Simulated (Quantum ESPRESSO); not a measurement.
**YGa2 under changes of volume**

One of the cells (21.104 Å³/atom); the others are scaled copies at fixed shape and fractional positions:

```
CELL_PARAMETERS angstrom
4.21700 0.00000 0.00000
-2.10850 3.65203 0.00000
0.00000 0.00000 4.11100
ATOMIC_POSITIONS crystal
Y 0.00000 0.00000 0.00000
Ga 0.66667 0.33333 0.50000
Ga 0.33333 0.66667 0.50000
```

| Quantity | Value |
| --- | --- |
| Program | Quantum ESPRESSO 7.5 |
| Functional | PBE |
| Potentials or basis | SSSP 1.3 efficiency PBE |
| Cutoff | 952 eV |
| Density cutoff | 7619 eV |
| k mesh | 7 × 7 × 7 |
| Occupations | fermi-dirac, width 0.05 eV |
| Spin | no spin polarisation |

| volume (Å³/atom) | energy over the lowest point (meV/atom) | pressure (GPa) |
| --- | --- | --- |
| 19.838 | 21.12 | 5.4 |
| 20.260 | 9.16 | 3.4 |
| 20.682 | 2.31 | 1.6 |
| 21.104 | 0.00 | -0.1 |
| 21.526 | 1.79 | -1.5 |
| 21.948 | ? | ? |
| 22.370 | 16.00 | -4.0 |

Q: What does the run at 21.948 Å³/atom give?

A: Energy over the lowest point 7.26 meV/atom; pressure -2.8 GPa.

Worked out: A Birch-Murnaghan fit of order 3 (a polynomial in V^(-2/3)) to the other rows has its minimum at 21.12 Å³/atom with B0 = V·E''(V) = 77 GPa and B' = 4.4 at fixed shape and positions, which overstates the stiffness. It gives 7.25 meV/atom at 21.948 Å³/atom, against the run's 7.26, and -dE/dV = -2.7 GPa, against -2.8.

Energies are extrapolated to zero smearing.

Time and hardware: 7 timed runs behind this (PBE single point; inputs of 3 atoms) took 2.6 to 4.2 min of wall time each (median 3.4 min), on one thread of Arm Neoverse V1. Launch command: `OMP_NUM_THREADS=1 pw.x -in pw.in > pw.out`. The hosts were shared with other jobs, which can slow a run.
